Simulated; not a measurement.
**HCl: a listed cell, distorted in several ways**

How do energy, forces, pressure and gap of HCl change under moves of single atoms, further strains and shifts, swapped elements? Each case is one self-consistent run.

Program: an electronic-structure code. Level of theory: DFT PBE, scalar-relativistic, plane waves, PAW. These are calculated values, not measurements.

1 further run of the same task is left out (set aside as unsound or not needed).

**1. Starting point**

It takes space group Cmc2_1 (No. 36, orthorhombic). Conventional cell: a = 5.825 Å, b = 5.053 Å, c = 5.373 Å, α = 90.00°, β = 90.00°, γ = 90.00°. H (site symmetry m) is surrounded by 1 Cl at 1.25 Å. Around Cl (site symmetry m) lie 1 H at 1.25 Å.

Coordinates:

```
CELL_PARAMETERS angstrom
2.91250 -2.52650 0.00000
2.91250 2.52650 0.00000
0.00000 0.00000 5.37300
ATOMIC_POSITIONS crystal
H 0.91900 0.08100 0.83000
H 0.08100 0.91900 0.33000
Cl 0.75000 0.25000 0.00000
Cl 0.25000 0.75000 0.50000
```

The structure comes from the Crystallography Open Database.

**2. A distortion that keeps the symmetry**

The change: strain xx, yy, zz, yz, xz, xy = +7.7, -4.1, +2.1, +0.0, +0.0, +0.0 %; atoms moved by 0.03 Å root mean square, at most 0.03 Å.

File input.yaml:

```yaml
crystal:
  lattice:
    - [3.136966375, -2.422433465, 0.0]
    - [3.136966375, 2.422433465, 0.0]
    - [0.0, 0.0, 5.48341515]
  atoms:
    - { symbol: H, position: [0.9234414396, 0.0765585604, 0.8345858916] }
    - { symbol: H, position: [0.0765585604, 0.9234414396, 0.3345858916] }
    - { symbol: Cl, position: [0.7517928585, 0.2482071415, -0.0045858916] }
    - { symbol: Cl, position: [0.2482071415, 0.7517928585, 0.4954141084] }
basis:
  ecutwfc: 420
kpoints:
  mp_grid: { grid: [6, 6, 4] }
hamiltonian:
  xc: pbe
scf:
  occupations: { method: gaussian, width: 0.02 }
output:
  forces: true
  stress: true
  eigenvalues: true
  populations: true
```

Command:

```bash
dft run input.yaml --threads 1 --pin off --max-ram 1331MiB --backend cpu --events-out ev --progress --plain --runs-dir out
```

The program printed, shortened:

```text
Warning: RAYON_NUM_THREADS=1 ignored (pool sized by the plan → 1); use --threads N
[...]
Pseudopotentials: kind: paw
Pseudopotential: H, paw, valence charge 1, recommended cutoff 420 eV (normal), H.paw
Pseudopotential: Cl, paw, valence charge 7, recommended cutoff 420 eV (normal), Cl.paw
Functional definition: PBE
[...]
Crystal: 4 atoms, lattice volume = 83.338 Å³
Basis set: ecut = 420 eV, 1625 PW (Γ), exchange–correlation on 54×54×80 points (8 copies of the dense FFT grid, shifted against one another)
Bands: 12, of which v1, the nominal top of the filled ones, is band 8 counted from 1 (7 counted from 0)
Symmetry: 4 space group operations
Space group: Cmc21 (ITA 36), of the structure as read, at distance tolerance 4.4e-5 Å
k-points: 39 of 144 (time reversal used)
[...]
SCF iter   1: F=—  HF=-2192.457289 eV  |F-HF|=—  |Δ(HF+E_count)|=         —  Δρ=1.51e-3  dr2=8.44e-4  ethr=1.77e-3  ⟨swp⟩=6.9  Hψ=3472  notcnv=0
[...]
SCF iter   6: F=-2192.454177 eV  HF=-2192.454177 eV  |F-HF|=2.35e-10  |Δ(HF+E_count)|=   1.91e-8  Δρ=1.85e-6  dr2=1.68e-9  ethr=2.12e-10  ⟨swp⟩=2.4  Hψ=1695  notcnv=0
[...]
SCF converged after 6 iterations
Free energy (F): -2192.454177 eV
[...]
E sigma→0 (E₀):  -2192.454177 eV
Fermi energy:    0.978016 eV
[...]
--- Forces (eV/Å), atoms counted from 1 ---
  atom   1  H      0.00000000    -2.21850969    -2.35792893
  atom   2  H      0.00000000     2.21850969    -2.35792893
  atom   3  Cl     0.00000000     2.21345580     2.35792202
  atom   4  Cl     0.00000000    -2.21345580     2.35792202
[...]
--- Stress (GPa, compression-positive) ---
        0.613466       0.000000       0.000000
        0.000000       7.808963       0.000000
        0.000000       0.000000       8.548559
  P = ⅓ Tr σ = 5.6570 GPa (56.570 kbar)
--- Band table (eV; the first three rows and the last of 39) ---
  k-point 0: bands = ["-16.3718", "-15.8362", "-6.8399", "-6.1106", "-2.5925", "-2.3644", "-2.2192", "-2.0637", "4.0197", "5.9481", "6.2851", "8.0182"]
[...]
--- Löwdin populations: 4 sites ---
  site symbol       q [e]
     0      H      0.7231
     1      H      0.7231
     2     Cl      7.1849
     3     Cl      7.1849
  spilling = 0.011500 (of n_electrons = 16.000000)
```

It took 8.8 s on 1 thread of an Arm CPU, shared host; peak memory 0.33 GiB.

By site:

```
atom  Löwdin electrons
  H1              0.72
  H2              0.72
 Cl3              7.18
 Cl4              7.18
```

The Löwdin counts miss 0.18 of the 16 electrons, which the atomic orbitals do not span, so they are no charges.

**3. A single atom displaced**

What differs from the listed cell: atom 1 (H) moved by 0.09 Å.

File input.yaml:

```yaml
crystal:
  lattice:
    - [2.9125, -2.5265, 0.0]
    - [2.9125, 2.5265, 0.0]
    - [0.0, 0.0, 5.373]
  atoms:
    - { symbol: H, position: [0.919, 0.081, 0.8467504188] }
    - { symbol: H, position: [0.081, 0.919, 0.33] }
    - { symbol: Cl, position: [0.75, 0.25, 0.0] }
    - { symbol: Cl, position: [0.25, 0.75, 0.5] }
basis:
  ecutwfc: 420
kpoints:
  mp_grid: { grid: [6, 6, 4] }
hamiltonian:
  xc: pbe
scf:
  occupations: { method: gaussian, width: 0.02 }
output:
  forces: true
  stress: true
  eigenvalues: true
  populations: true
```

Command:

```bash
dft run input.yaml --threads 1 --pin off --max-ram 1331MiB --backend cpu --events-out ev --progress --plain --runs-dir out
```

The program printed, shortened:

```text
Warning: RAYON_NUM_THREADS=1 ignored (pool sized by the plan → 1); use --threads N
[...]
Pseudopotentials: kind: paw
Pseudopotential: H, paw, valence charge 1, recommended cutoff 420 eV (normal), H.paw
Pseudopotential: Cl, paw, valence charge 7, recommended cutoff 420 eV (normal), Cl.paw
Functional definition: PBE
[...]
Crystal: 4 atoms, lattice volume = 79.074 Å³
Basis set: ecut = 420 eV, 1561 PW (Γ), exchange–correlation on 54×54×72 points (8 copies of the dense FFT grid, shifted against one another)
Bands: 12, of which v1, the nominal top of the filled ones, is band 8 counted from 1 (7 counted from 0)
Symmetry: 2 space group operations
Space group: Cm (ITA 8), of the structure as read, at distance tolerance 4.3e-5 Å
k-points: 47 of 144 (time reversal used)
[...]
SCF iter   1: F=—  HF=-2192.428033 eV  |F-HF|=—  |Δ(HF+E_count)|=         —  Δρ=1.51e-3  dr2=7.67e-4  ethr=1.77e-3  ⟨swp⟩=7.1  Hψ=4211  notcnv=0
[...]
SCF converged after 6 iterations
Free energy (F): -2192.425267 eV
[...]
E sigma→0 (E₀):  -2192.425267 eV
Fermi energy:    1.383415 eV
[...]
--- Forces (eV/Å), atoms counted from 1 ---
  atom   1  H     -0.00000000    -3.17711649    -3.12481792
  atom   2  H      0.00000000     1.17744825    -1.20618150
  atom   3  Cl     0.00000000     3.13711832     3.11665321
  atom   4  Cl    -0.00000000    -1.13740775     1.21435575
[...]
--- Stress (GPa, compression-positive) ---
        1.043219       0.000000       0.000000
        0.000000       8.288734       3.253775
        0.000000       3.253775       8.139949
  P = ⅓ Tr σ = 5.8240 GPa (58.240 kbar)
--- Band table (eV; the first three rows and the last of 47) ---
  k-point 0: bands = ["-16.1282", "-15.4433", "-6.4802", "-5.7563", "-2.2784", "-1.9982", "-1.9638", "-1.5804", "4.3472", "6.2806", "6.6409", "8.0112"]
[...]
--- Löwdin populations: 4 sites ---
  site symbol       q [e]
     0      H      0.7194
     1      H      0.7304
     2     Cl      7.1756
     3     Cl      7.1939
  spilling = 0.011290 (of n_electrons = 16.000000)
```

Run time: 9.3 s. Hardware: 1 thread of an Arm CPU, shared host; peak memory 0.34 GiB.

Site by site:

```
atom  Löwdin electrons
  H1              0.72
  H2              0.73
 Cl3              7.18
 Cl4              7.19
```

The Löwdin counts miss 0.18 of the 16 electrons, which the atomic orbitals do not span, so they are no charges.

**4. A single atom displaced**

Against the listed cell: atom 3 (Cl) moved by 0.22 Å.

File input.yaml:

```yaml
crystal:
  lattice:
    - [2.9125, -2.5265, 0.0]
    - [2.9125, 2.5265, 0.0]
    - [0.0, 0.0, 5.373]
  atoms:
    - { symbol: H, position: [0.919, 0.081, 0.83] }
    - { symbol: H, position: [0.081, 0.919, 0.33] }
    - { symbol: Cl, position: [0.7816440756, 0.2110048514, 0.0251870463] }
    - { symbol: Cl, position: [0.25, 0.75, 0.5] }
basis:
  ecutwfc: 420
kpoints:
  mp_grid: { grid: [6, 6, 4] }
hamiltonian:
  xc: pbe
scf:
  occupations: { method: gaussian, width: 0.02 }
output:
  forces: true
  stress: true
  eigenvalues: true
```

Command:

```bash
dft run input.yaml --threads 1 --pin off --max-ram 1331MiB --backend cpu --events-out ev --progress --plain --runs-dir out
```

The program printed:

```text
Warning: RAYON_NUM_THREADS=1 ignored (pool sized by the plan → 1); use --threads N
Engine: dft, aarch64-unknown-linux-gnu
Pseudopotentials: kind: paw
Pseudopotential: H, paw, valence charge 1, recommended cutoff 420 eV (normal), H.paw
Pseudopotential: Cl, paw, valence charge 7, recommended cutoff 420 eV (normal), Cl.paw
Functional definition: PBE
  parameter kappa = 0.804
  parameter beta = 0.06672455060314922
  exchange = pbe_x(kappa = kappa, mu = beta*pi^2/3)
  correlation = pbe_c(beta = beta)
Crystal: 4 atoms, lattice volume = 79.074 Å³
Basis set: ecut = 420 eV, 1561 PW (Γ), exchange–correlation on 54×54×72 points (8 copies of the dense FFT grid, shifted against one another)
Bands: 12, of which v1, the nominal top of the filled ones, is band 8 counted from 1 (7 counted from 0)
Symmetry: 1 space group operations
Space group: P1 (ITA 1), of the structure as read, at distance tolerance 4.3e-5 Å
k-points: 76 of 144 (time reversal used)
Non-local potential: H, projectors of the file, l = 0: 2, l = 1: 1
Non-local potential: Cl, projectors of the file, l = 0: 2, l = 1: 2, l = 2: 2
PAW form: soft (Blöchl's): semilocal exchange-correlation on the pseudo side does not see the compensation charge
PAW one-centre angular grid: H, 110 points (default); XC on 64 Gauss nodes
PAW one-centre angular grid: Cl, 110 points (default); XC on 64 Gauss nodes
Initial density: superposition of atomic densities (neutral atoms: chi_scale 0, normalization atom), corrected by the library's trained network
Initial wavefunctions: pseudopotential atomic-orbital guess
Functional: x = pbe(κ = 0.804, μ = 0.2195149727645171), c = pbe(β = 0.06672455060314922)
SCF iter   1: F=—  HF=-2192.596927 eV  |F-HF|=—  |Δ(HF+E_count)|=         —  Δρ=1.56e-3  dr2=1.16e-3  ethr=1.77e-3  ⟨swp⟩=7.1  Hψ=6847  notcnv=0
preconditioner: auto → none  [insulator: Δε(μ)=5.883 eV  Ē_g=13.599 eV  σ=0.020 eV  W_gap=1.00  n_scr=14 (ndim 8)  ℏωp=16.7 eV  f_vac=0.060  D(μ)=0.00/eV (n_scr^D=0)  ε∞_Penn≈2.5]
SCF iter   2: F=—  HF=-2192.594830 eV  |F-HF|=—  |Δ(HF+E_count)|=   2.10e-3  Δρ=6.90e-4  dr2=1.33e-4  ethr=7.23e-6  ⟨swp⟩=2.2  Hψ=2196  notcnv=0
SCF iter   3: F=—  HF=-2192.594980 eV  |F-HF|=—  |Δ(HF+E_count)|=   1.50e-4  Δρ=2.57e-4  dr2=2.57e-5  ethr=8.29e-7  ⟨swp⟩=2.1  Hψ=1589  notcnv=0
SCF iter   4: F=—  HF=-2192.595024 eV  |F-HF|=—  |Δ(HF+E_count)|=   4.42e-5  Δρ=8.33e-5  dr2=2.01e-6  ethr=1.61e-7  ⟨swp⟩=2.0  Hψ=1367  notcnv=0
iter 5 did not close the SCF: its close was put off for the readings that it lacked (scf_convergence_deferred on its scf_iter line)
SCF iter   5: F=-2192.595028 eV  HF=-2192.595028 eV  |F-HF|=4.41e-8  |Δ(HF+E_count)|=   4.18e-6  Δρ=1.38e-5  dr2=8.53e-8  ethr=1.26e-8  ⟨swp⟩=2.0  Hψ=1426  notcnv=0
SCF iter   6: F=-2192.595028 eV  HF=-2192.595028 eV  |F-HF|=7.32e-9  |Δ(HF+E_count)|=   6.45e-8  Δρ=4.94e-6  dr2=7.85e-9  ethr=5.33e-10  ⟨swp⟩=3.0  Hψ=3778  notcnv=0
SCF 1 converged in 6 iterations: F = -2192.595028 eV  dr2 = 7.85e-9
SCF converged after 6 iterations
Free energy (F): -2192.595028 eV
Harris-Foulkes:  -2192.595028 eV  (|F-HF|=7.32e-9)
Internal energy: -2192.595028 eV  (E = F + TS)
E sigma→0 (E₀):  -2192.595028 eV
Fermi energy:    1.355523 eV
--- Per-component energies (eV) ---
  E_band       = -105.361860
  E_kinetic    = 349.124226
  E_local      = -652.849601  (includes V_loc(G=0)·N_el)
  E_nonlocal   = 60.867275
  E_hartree    = 199.262435
  E_xc         = -231.208881
  E_vxc        = -265.790598  (∫ρ·V_xc dr)
  E_paw        = -1319.861293  (= ΣΔE_a)
  E_vpaw       = 4.764259  (= ΣTr[D̂ρ^β])
  E_aug_tail   = -0.002189  (compensation charges beyond the density's cutoff)
  E_ewald      = -597.927001
  E_smearing   = -0.000000  (= −TS)
  E_closure    = -0.000000  (closes the sum)
  Σ components = -2192.595028   (vs F -2192.595028, Δ=0.00e0)
--- Forces (eV/Å), atoms counted from 1 ---
  atom   1  H      0.02788713    -1.10366743    -1.47373629
  atom   2  H     -0.00353897     1.19411888    -1.37875603
  atom   3  Cl    -0.02543801     1.16840880     1.36492891
  atom   4  Cl     0.00108801    -1.25885640     1.48757949
  max |Σ_I F_I| component: 1.61e-5 eV/Å
--- Stress (GPa, compression-positive) ---
        1.073060      -0.049874      -0.063662
       -0.049874       4.744030      -0.601855
       -0.063662      -0.601857       6.622682
  P = ⅓ Tr σ = 4.1466 GPa (41.466 kbar)
--- Band table (eV; the first three rows and the last of 76) ---
  k-point 0: bands = ["-15.9967", "-15.3178", "-6.6594", "-5.5038", "-2.0924", "-2.0610", "-1.9689", "-1.5928", "4.3038", "5.8648", "6.9820", "8.1087"]
  k-point 1: bands = ["-15.9146", "-15.4167", "-6.4817", "-5.6249", "-2.2131", "-2.1601", "-1.9207", "-1.6415", "4.9928", "6.1857", "7.2457", "8.3527"]
  k-point 2: bands = ["-15.7698", "-15.5781", "-6.1797", "-5.8738", "-2.3077", "-2.2698", "-1.8406", "-1.7221", "6.4028", "6.6298", "6.9632", "7.4985"]
  k-point 75: bands = ["-15.5763", "-15.4034", "-6.2415", "-5.9702", "-2.8909", "-2.6770", "-2.6379", "-2.5030", "6.1652", "6.5681", "7.8757", "8.0700"]
```

Wall time 11 s (1 thread of an Arm CPU, shared host); peak memory 0.37 GiB.

Sizes of the forces (eV/Å): H1 1.84, H2 1.82, Cl3 1.80, Cl4 1.95.

(Continued in part 2 of 2.)
